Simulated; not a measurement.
BaAlGeH, DFT, PBEsol, all-electron PAW with datasets made for the crystal, scalar-relativistic, run on 1 thread of Intel(R) Xeon(R) Platinum 8488C (Sapphire Rapids) on a shared host.

The geometry is COD entry 4302558, unchecked; take it as a test cell. The listed cell was then made from it by scaling, straining or moving an atom.

Command: `dft run input.yaml --threads 1 --pin off --max-ram 4096MiB --backend cpu --events-out ev --progress --plain --runs-dir out`

```yaml
crystal:
  lattice:
    - [4.3448392139, 0.0, 0.0]
    - [-2.172419607, 3.7627411346, 0.0]
    - [0.0, 0.0, 5.2682206]
  atoms:
    - { symbol: Ba, position: [0.0, 0.0, 0.0] }
    - { symbol: Al, position: [0.6666666667, 0.3333333333, 0.5395] }
    - { symbol: Ge, position: [0.3333333333, 0.6666666667, 0.4551] }
    - { symbol: H, position: [0.6666666667, 0.3333333333, 0.8703] }
kpoints:
  mp_grid: { grid: [8, 8, 6] }
scf:
  occupations: { method: fermi_dirac, width: 0.02 }
hamiltonian:
  xc: pbesol
  pseudopotentials: { kind: all_electron, datasets: crystal }
output:
  forces: true
  stress: true
  eigenvalues: true
  efg: { contact_densities: true }
```

How large is the problem that the program sets up?

50 irreducible k-points, 805 plane waves at Γ, 18 bands.

Estimate the wall time and the peak memory.

20 s of wall time for 9 SCF iterations, with a peak of 0.94 GiB. Times on shared machines scatter by tens of per cent.

And the same cell and mesh by PAW (frozen-core files), asked for forces, stress, eigenvalues, efg, write_density, write_potential, elf, on the same hardware?

10 s, peak memory 0.49 GiB.
